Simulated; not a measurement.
# Cr2GeC (P6_3/mmc): relaxation of cell and atoms with PBEsol

Aim: the relaxation of cell and atoms of Cr2GeC with PBEsol.

Everything below comes from runs of the program. Logs are shortened: lines on timing, memory, paths and dates and some standing lists are left out, and cuts for length are marked.

## Step 1: Starting point

It takes space group P6_3/mmc (No. 194, hexagonal). Conventional cell: a = 2.982 Å, b = 2.982 Å, c = 12.217 Å, α = 90.00°, β = 90.00°, γ = 120.00°. Ge (site symmetry -6m2) has 6 Cr at 2.62 Å and 6 Ge at 2.98 Å as nearest neighbours. Cr (site symmetry 3m) has 3 C at 2.03 Å as nearest neighbours. C (site symmetry -3m) has 6 Cr at 2.03 Å as nearest neighbours.

The cell comes from a database or a generator and needn't be the stable form of this composition.

## Step 2: Relaxation of cell and atoms, PBEsol, collinear spin, ferromagnetic start

File input.yaml:

```yaml
crystal:
  lattice:
    - [2.9820174295, 0.0, 0.0]
    - [-1.4910087147, 2.5825028484, 0.0]
    - [0.0, 0.0, 12.21742986]
  atoms:
    - { symbol: Ge, position: [0.3333333333, 0.6666666667, 0.75] }
    - { symbol: Ge, position: [0.6666666667, 0.3333333333, 0.25] }
    - { symbol: Cr, position: [0.6666666667, 0.3333333333, 0.91122481], spin: 3.0 }
    - { symbol: Cr, position: [0.3333333333, 0.6666666667, 0.08877519], spin: 3.0 }
    - { symbol: Cr, position: [0.3333333333, 0.6666666667, 0.41122481], spin: 3.0 }
    - { symbol: Cr, position: [0.6666666667, 0.3333333333, 0.58877519], spin: 3.0 }
    - { symbol: C, position: [0.0, 0.0, 0.0] }
    - { symbol: C, position: [0.0, 0.0, 0.5] }
hamiltonian:
  xc: pbesol
  pseudopotentials: { kind: paw }
magnetization:
  spin_polarized: true
kpoints:
  mp_grid: { grid: [10, 10, 3] }
scf:
  occupations: { method: fermi_dirac, width: 0.05 }
output:
  forces: true
  stress: true
  eigenvalues: true
relax:
  f_tol: 0.01
  max_steps: 40
  cell: { stress_tol: 0.05 }
```

Potentials or basis: built-in PAW.

Started as:

```
> dft run input.yaml --threads 4 --pin off --max-ram 11264MiB --backend cpu --events-out ev --progress --plain --runs-dir out
```

Log:

```text
Warning: RAYON_NUM_THREADS=4 ignored (pool sized by the plan → 4); use --threads N
Engine: dft, aarch64-unknown-linux-gnu
Pseudopotentials: kind: paw
Pseudopotential: Ge, paw, valence charge 14, recommended cutoff 420 eV (normal), Ge.paw
Pseudopotential: Cr, paw, valence charge 14, recommended cutoff 420 eV (normal), Cr.paw
Pseudopotential: C, paw, valence charge 4, recommended cutoff 420 eV (normal), C.paw
Functional definition: PBEsol
  exchange = pbesol_x
  correlation = pbesol_c
Crystal: 8 atoms, lattice volume = 94.087 Å³
Basis set: ecut = 420 eV, 1805 PW (Γ), exchange–correlation on 40×40×180 points (8 copies of the dense FFT grid, shifted against one another)
Bands: 63, of which v1, the nominal top of the filled ones, is band 46 counted from 1 (45 counted from 0)
Symmetry: 24 space group operations
Space group: P63/mmc (ITA 194), of the structure as read, at distance tolerance 4.5e-5 Å
Magnetic group: BNS 194.263 (UNI 1493), of the structure as read, at distance tolerance 4.5e-5 Å
k-points: 28 of 300
Non-local potential: Ge, projectors of the file, l = 0: 2, l = 1: 2, l = 2: 3, l = 3: 1
Non-local potential: Cr, projectors of the file, l = 0: 3, l = 1: 2, l = 2: 3, l = 3: 1
Non-local potential: C, projectors of the file, l = 0: 2, l = 1: 2, l = 2: 1
PAW form: soft (Blöchl's): semilocal exchange-correlation on the pseudo side does not see the compensation charge
PAW frozen core: Ge, regenerated for the run's functional, and the local potential with it (the file was generated under x = pbe(κ = 0.804, μ = 0.2195149727645171), c = pbe(β = 0.06672455060314922))
PAW frozen core: Cr, regenerated for the run's functional, and the local potential with it (the file was generated under x = pbe(κ = 0.804, μ = 0.2195149727645171), c = pbe(β = 0.06672455060314922))
PAW frozen core: C, regenerated for the run's functional, and the local potential with it (the file was generated under x = pbe(κ = 0.804, μ = 0.2195149727645171), c = pbe(β = 0.06672455060314922))
PAW one-centre angular grid: Ge, 590 points (default); XC on 64 Gauss nodes
PAW one-centre angular grid: Cr, 590 points (default); XC on 64 Gauss nodes
PAW one-centre angular grid: C, 110 points (default); XC on 64 Gauss nodes
Initial density: superposition of atomic densities (chi_scale 0.1, normalization cell, long waves kept (reshape's long-wave potential 0.21 eV rms))
Starting moments: Σ|m| = 12 μB on 4 of 8 sites
Initial wavefunctions: pseudopotential atomic-orbital guess
Functional: x = pbesol(κ = 0.804, μ = 0.12345679012345678), c = pbesol(β = 0.046)
SCF iter   1: F=—  HF=-22405.132700 eV  |F-HF|=—  |Δ(HF+E_count)|=         —  Δρ=1.25e-1 (↑1.25e-1 ↓6.67e-2)  dr2=3.37e1  dr2_m=1.84e0  M=7.817 μB ∫|m|=8.642 μB  β_m=0.30  ethr=3.10e-3  ⟨swp⟩=5.8  Hψ=11282  notcnv=0  defer=2
Mixer restart at iter 1: flushing history
preconditioner: auto → Kerker (q_TF=auto, 2.718 Å⁻¹)  [metal: Δε(μ)=0.013 eV  Ē_g=15.238 eV  σ=0.050 eV  W_gap=0.06  n_scr=40 (ndim 8)  ℏωp=29.7 eV  f_vac=0.000  D(μ)=5.39/eV (n_scr^D=66)]
spin=Collinear: Kerker preconditioning applied to the charge; magnetization (m = ρ↑ − ρ↓) channel mixes plain (no charge-response kernel on spin).
SCF iter   2: F=—  HF=-22399.184732 eV  |F-HF|=—  |Δ(HF+E_count)|=    5.95e0  Δρ=5.78e-2 (↑5.78e-2 ↓3.72e-2)  dr2=8.29e0  dr2_m=5.22e-1  M=7.883 μB ∫|m|=8.826 μB  β_m=0.42  ethr=3.10e-3  ⟨swp⟩=2.9  Hψ=7333  notcnv=0  defer=311
SCF iter   3: F=—  HF=-22397.055630 eV  |F-HF|=—  |Δ(HF+E_count)|=    2.13e0  Δρ=1.64e-2 (↑1.59e-2 ↓1.64e-2)  dr2=2.73e-1  dr2_m=8.24e-2  M=7.581 μB ∫|m|=8.662 μB  β_m=0.65  ethr=3.10e-3  ⟨swp⟩=2.2  Hψ=5732  notcnv=0  defer=314
SCF iter   4: F=—  HF=-22398.868793 eV  |F-HF|=—  |Δ(HF+E_count)|=         —  Δρ=7.55e-2 (↑7.55e-2 ↓6.26e-2)  dr2=2.12e-1  dr2_m=4.09e0  M=3.545 μB ∫|m|=4.250 μB  β_m=1.00  ethr=2.97e-4  ⟨swp⟩=2.1  Hψ=7025  notcnv=0  defer=315  κ⁻¹=1.2e-3(r=2)
SCF iter   5: F=—  HF=-22398.154994 eV  |F-HF|=—  |Δ(HF+E_count)|=   7.14e-1  Δρ=3.22e-2 (↑3.22e-2 ↓1.21e-2)  dr2=3.64e-1  dr2_m=3.94e-1  M=3.181 μB ∫|m|=3.698 μB  β_m=0.65  ethr=5.43e-5  ⟨swp⟩=2.6  Hψ=6926  notcnv=0  defer=310
SCF iter   6: F=—  HF=-22397.823050 eV  |F-HF|=—  |Δ(HF+E_count)|=   3.32e-1  Δρ=8.59e-3 (↑3.55e-3 ↓8.59e-3)  dr2=1.28e-1  dr2_m=7.45e-3  M=3.600 μB ∫|m|=4.109 μB  β_m=0.79  ethr=5.43e-5  ⟨swp⟩=3.1  Hψ=7911  notcnv=0  defer=230
SCF iter   7: F=—  HF=-22397.889733 eV  |F-HF|=—  |Δ(HF+E_count)|=   6.67e-2  Δρ=7.93e-3 (↑7.93e-3 ↓7.52e-3)  dr2=6.98e-3  dr2_m=4.92e-2  M=3.224 μB ∫|m|=3.685 μB  β_m=0.90  ethr=5.43e-5  ⟨swp⟩=2.0  Hψ=6602  notcnv=0  defer=230
SCF iter   8: F=—  HF=-22397.899087 eV  |F-HF|=—  |Δ(HF+E_count)|=   9.35e-3  Δρ=1.10e-2 (↑1.10e-2 ↓3.10e-3)  dr2=7.21e-2  dr2_m=3.79e-2  M=2.782 μB ∫|m|=3.164 μB  β_m=0.95  ethr=7.58e-6  ⟨swp⟩=2.1  Hψ=6933  notcnv=0  defer=230
SCF iter   9: F=—  HF=-22397.888008 eV  |F-HF|=—  |Δ(HF+E_count)|=   1.11e-2  Δρ=4.39e-3 (↑4.39e-3 ↓1.31e-3)  dr2=3.05e-2  dr2_m=3.35e-3  M=2.582 μB ∫|m|=2.916 μB  β_m=0.86  ethr=7.58e-6  ⟨swp⟩=2.0  Hψ=6963  notcnv=0  defer=231
[... 152 lines left out ...]
Internal energy: -22398.415585 eV  (E = F + TS)
E sigma→0 (E₀):  -22398.447020 eV
Entropy (-TS):   -0.062870 eV (-7.859 meV/atom)
Fermi energy:    17.374151 eV
--- Per-component energies (eV) ---
  E_band       = -696.743982
  E_kinetic    = 1789.992231
  E_local      = -9117.723601  (includes V_loc(G=0)·N_el)
  E_nonlocal   = 1216.856321
  E_hartree    = 3990.643968
  E_xc         = -808.422214
  E_vxc        = -969.924456  (∫ρ·V_xc dr)
  E_paw        = -8818.638978  (= ΣΔE_a)
  E_vpaw       = -1597.234338  (= ΣTr[D̂ρ^β])
  E_aug_tail   = 0.001798  (compensation charges beyond the density's cutoff)
  E_ewald      = -10653.643182
  E_core_change = 2.518072  (= ΣΔE_core)
  E_smearing   = -0.062870  (= −TS)
  E_closure    = -0.000000  (closes the sum)
  Σ components = -22398.478455   (vs F -22398.478455, Δ=0.00e0)
--- Forces (eV/Å), atoms counted from 1 ---
  atom   1  Ge     0.00000000    -0.00000000    -0.00000000
  atom   2  Ge    -0.00000000     0.00000000     0.00000000
  atom   3  Cr    -0.00000000     0.00000000     0.00003735
  atom   4  Cr     0.00000000    -0.00000000    -0.00003735
  atom   5  Cr     0.00000000    -0.00000000     0.00003735
  atom   6  Cr    -0.00000000     0.00000000    -0.00003735
  atom   7  C      0.00000000     0.00000000     0.00000000
  atom   8  C     -0.00000000     0.00000000     0.00000000
  max |Σ_I F_I| component: 1.94e-16 eV/Å
--- Stress (GPa, compression-positive) ---
       -0.001051      -0.000000      -0.000000
       -0.000000      -0.001051      -0.000000
       -0.000000      -0.000000      -0.001637
  P = ⅓ Tr σ = -0.0012 GPa (-0.012 kbar)
--- Band table (eV; the first three rows and the last of 56) ---
  k-point 0 ↑: bands = ["-54.3352", "-54.3351", "-54.2650", "-54.2649", "-25.9904", "-25.9861", "-25.7353", "-25.7353", "-25.7352", "-25.7352", "-25.6766", "-25.6766", "-25.6765", "-25.6765", "-25.6523", "-25.6478", "-7.4125", "-7.4125", "-7.4125", "-7.4125", "-7.3096", "-7.3094", "-7.2624", "-7.2624", "-7.2624", "-7.2624", "3.4056", "4.0296", "4.7047", "5.8687", "9.6141", "10.9932", "12.9505", "12.9505", "12.9855", "12.9855", "13.3447", "14.4401", "15.9967", "15.9967", "16.0264", "16.0264", "16.2145", "16.4204", "16.8668", "16.8668", "17.0229", "17.0229", "17.8965", "17.8965", "17.9617", "17.9617", "20.0815", "20.7274", "22.4972", "22.4972", "22.9270", "22.9270", "23.4478", "25.2947", "25.9514", "25.9514", "26.3673"]
  k-point 1 ↑: bands = ["-54.3352", "-54.3351", "-54.2650", "-54.2649", "-25.9893", "-25.9872", "-25.7353", "-25.7353", "-25.7352", "-25.7352", "-25.6766", "-25.6766", "-25.6766", "-25.6766", "-25.6512", "-25.6489", "-7.4125", "-7.4125", "-7.4125", "-7.4125", "-7.3095", "-7.3094", "-7.2624", "-7.2624", "-7.2624", "-7.2624", "3.5051", "3.7799", "5.0687", "5.6092", "9.9344", "10.6017", "12.9591", "12.9591", "12.9766", "12.9766", "13.6776", "14.2054", "16.0041", "16.0041", "16.0189", "16.0189", "16.2768", "16.3778", "16.9044", "16.9044", "16.9824", "16.9824", "17.9137", "17.9137", "17.9462", "17.9462", "20.2097", "20.5237", "22.5972", "22.5972", "22.8113", "22.8113", "23.8542", "24.7105", "26.0649", "26.0649", "26.2718"]
  k-point 2 ↑: bands = ["-54.3309", "-54.3308", "-54.2638", "-54.2636", "-25.9846", "-25.9807", "-25.7669", "-25.7663", "-25.7446", "-25.7445", "-25.6937", "-25.6934", "-25.6780", "-25.6779", "-25.6475", "-25.6436", "-7.4149", "-7.4149", "-7.4012", "-7.4011", "-7.3022", "-7.3020", "-7.2689", "-7.2688", "-7.2639", "-7.2639", "3.6197", "4.1950", "4.9308", "5.9945", "9.8602", "11.1872", "12.3855", "12.7357", "12.9931", "13.0238", "13.8140", "14.4078", "15.7710", "15.8408", "16.0855", "16.1164", "16.1337", "16.4421", "16.5781", "16.8252", "16.9648", "17.0102", "17.9350", "18.0000", "18.0195", "18.1209", "20.1941", "20.9880", "22.0570", "22.4179", "22.6862", "22.8636", "23.6781", "24.2204", "24.7143", "25.2439", "25.6841"]
  k-point 27 ↓: bands = ["-54.2723", "-54.2723", "-54.2634", "-54.2633", "-25.9693", "-25.9690", "-25.9433", "-25.9426", "-25.9215", "-25.9212", "-25.7950", "-25.7950", "-25.7087", "-25.7078", "-25.6864", "-25.6855", "-7.3790", "-7.3790", "-7.3443", "-7.3443", "-7.3143", "-7.3142", "-7.3013", "-7.3012", "-7.2278", "-7.2278", "6.1075", "6.1089", "9.9593", "9.9643", "11.3018", "11.3416", "11.8705", "11.8879", "12.3875", "12.5780", "13.2776", "13.5077", "13.9033", "14.0968", "14.1419", "14.2018", "15.6830", "16.3291", "16.6884", "16.9242", "17.6901", "17.7709", "18.1118", "18.2494", "18.2503", "18.7235", "18.7478", "18.9081", "20.0152", "20.2479", "20.3267", "20.6054", "20.9382", "21.1495", "22.4107", "22.7575", "23.6432"]
--- Relaxed structure (6 steps of the walk, 6 accepted, 2 SCFs on fresh bases) ---
  F+E_penalty+E_count = -22398.47845509 eV   max|allowed force component| = 3.735e-5 eV/Å   (the final SCF, on the basis selected at the relaxed cell)
  cell:  # Å, volume = 86.5249 Å³
    - [2.89832357800531, -2.805736598788076e-11, -2.914628458534625e-29]
    - [-1.4491617889783566, 2.510021846954036, 2.6073972344668037e-18]
    - [-1.7999148501870576e-33, 1.2335201430020505e-17, 11.893692798186562]
  atoms:
    - { symbol: Ge, position: [0.33333333333333326, 0.6666666666666664, 0.75] }
    - { symbol: Ge, position: [0.6666666666666665, 0.33333333333333326, 0.24999999999999997] }
    - { symbol: Cr, position: [0.6666666666666665, 0.33333333333333326, 0.9143787286118565] }
    - { symbol: Cr, position: [0.33333333333333326, 0.6666666666666664, 0.08562127138814334] }
    - { symbol: Cr, position: [0.33333333333333326, 0.6666666666666664, 0.4143787286118566] }
    - { symbol: Cr, position: [0.6666666666666665, 0.33333333333333326, 0.5856212713881432] }
    - { symbol: C, position: [-5.311378334691251e-35, -7.79717174051125e-35, 7.321235337957914e-20] }
    - { symbol: C, position: [-1.925929944387236e-34, 7.703719777548943e-34, 0.49999999999999994] }
```

Run time: 72 s. Hardware: 4 threads of Arm Neoverse V1, shared host; peak memory 0.66 GiB.

Results:

- Free energy: -22398.4785 eV
- Relaxed volume: 10.82 Å³/atom
- Relaxed cell: a = 2.898 Å, b = 2.898 Å, c = 11.894 Å, α = 90.00°, β = 90.00°, γ = 120.00°
- Space group after relaxing (to 0.05 Å): P6_3/mmc (No. 194)
- Energy gained by relaxing: 74.0 meV/atom
- Ionic steps: 8
- Pressure after relaxing: 0.0 GPa
- Band gap on the k mesh: none (metal or under the smearing width)
- Net moment: 0.00 μB per cell
- Absolute moment: 0.00 μB per cell

Step by step:
```
step  energy change (eV)  largest force (eV/Å)  volume (Å³)
   1              0.0000                1.3230        94.09
   2             -0.5196                0.8430        87.97
   3             -0.5932                0.0902        85.73
   4             -0.5984                0.0233        86.53
   5             -0.5984                0.0017        86.55
   6             -0.5918                0.0009        86.55
   7             -0.5919                0.0000        86.52
   8             -0.5919                0.0000        86.52
```

Final structure:
```cif
data_structure
_symmetry_space_group_name_H-M 'P 1'
_symmetry_Int_Tables_number 1
_cell_length_a 2.8983
_cell_length_b 2.8983
_cell_length_c 11.8937
_cell_angle_alpha 90.000
_cell_angle_beta 90.000
_cell_angle_gamma 120.000
_cell_volume 86.52
loop_
_atom_site_label
_atom_site_type_symbol
_atom_site_fract_x
_atom_site_fract_y
_atom_site_fract_z
_atom_site_occupancy
Ge1 Ge 0.33333 0.66667 0.75000 1
Ge2 Ge 0.66667 0.33333 0.25000 1
Cr1 Cr 0.66667 0.33333 0.91438 1
Cr2 Cr 0.33333 0.66667 0.08562 1
Cr3 Cr 0.33333 0.66667 0.41438 1
Cr4 Cr 0.66667 0.33333 0.58562 1
C1 C 0.00000 0.00000 0.00000 1
C2 C 0.00000 0.00000 0.50000 1
```

Caveat: the starting moments collapsed, and a magnetic state may lie lower; the plane-wave basis is chosen anew once the cell has moved, so the energies of steps on either side of that aren't comparable; the PAW data sets come from PBE, with cores solved anew for the run's functional, which leaves a small shift of forces and pressure; the starting moments weren't kept.

## Step 3: For comparison

An earlier run on the cell as given: functional PBEsol; potentials or basis built-in PAW; cutoff 420 eV (not typed: the program's choice for these potentials); k mesh 10 × 10 × 3; occupations fermi-dirac, width 0.05 eV; collinear spin, ferromagnetic start; starting moments [0.0, 0.0, 3.0, 3.0, 3.0, 3.0, 0.0, 0.0] μB.

* Pressure: -16.9 GPa
* Largest force: 1.177 eV/Å
* Band gap on the k mesh: none (metal or under the smearing width)
* Net moment: 0.00 μB per cell
* Absolute moment: 4.26 μB per cell
* Site moments: Ge +0.02, -0.02; Cr -0.84, +0.84; C -0.00 μB
